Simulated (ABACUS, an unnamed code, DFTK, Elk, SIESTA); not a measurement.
# Fitting the PBE energy curve of KBr

Symmetry: Fm-3m, No. 225, cubic system. Conventional cell: a = 6.600 Å, b = 6.600 Å, c = 6.600 Å, α = 90.00°, β = 90.00°, γ = 90.00°. Br (site symmetry m-3m) has 6 K at 3.30 Å as nearest neighbours. K (site symmetry m-3m) is surrounded by 6 Br at 3.30 Å.

The cell was scaled at fixed shape and fractions and run with SIESTA, files PseudoDojo sr-pbe-0.4.1-standard, DZP (energy shift 0.003 Ry; two zetas on semicore shells; d shell added on K); PBE, k mesh 7 × 7 × 7 on the cell of 2 atoms, fermi-dirac occupations of 0.05 eV, no spin polarisation, no spin-orbit coupling. Energies are those that the program minimises, any entropy of the smearing included.

| V (Å³/atom) | energy over the lowest row (meV/atom) |
| --- | --- |
| 33.7808 | 22.523 |
| 34.4995 | ? |
| 35.2183 | 8.640 |
| 35.9370 | 4.341 |
| 36.6557 | 1.551 |
| 37.3745 | 0.140 |
| 38.0932 | 0.000 |

Fit the third-order Birch-Murnaghan form, give V0, B0 and B′, and predict the energy left open.

With y = (V0/V)^(2/3), E = E0 + (9 V0 B0/16) [(y - 1)³ B′ + (y - 1)² (6 - 4y)]. Least squares through the rows shown give V0 = 37.8220 Å³/atom, E0 = -0.086 meV, B0 = 13.79 GPa (1 eV/Å³ = 160.218 GPa) and B′ = 4.21, with a largest miss of 0.009 meV. At V = 34.4995 the form with these constants gives 14.646 meV; the run gave 14.659 meV an atom. Other set-ups at this level, from all their volumes (Å³/atom, GPa): ABACUS, PseudoDojo NC SR 0.4.1 PBE standard, plane waves: V0 37.658, B0 13.47; the unnamed code, unnamed-code PAW (earlier soft set): V0 37.692, B0 13.45; DFTK, PseudoDojo SR PBE 0.4.1 standard (PBE): V0 37.661, B0 13.47; Elk, all-electron APW+lo, large basis: V0 37.683, B0 13.45.

Wall-clock times with 2 atoms in the input: PBE equation of state in the unnamed code, 10 s on one thread. The hosts were shared, so the times are rough. The unnamed code was a development build.
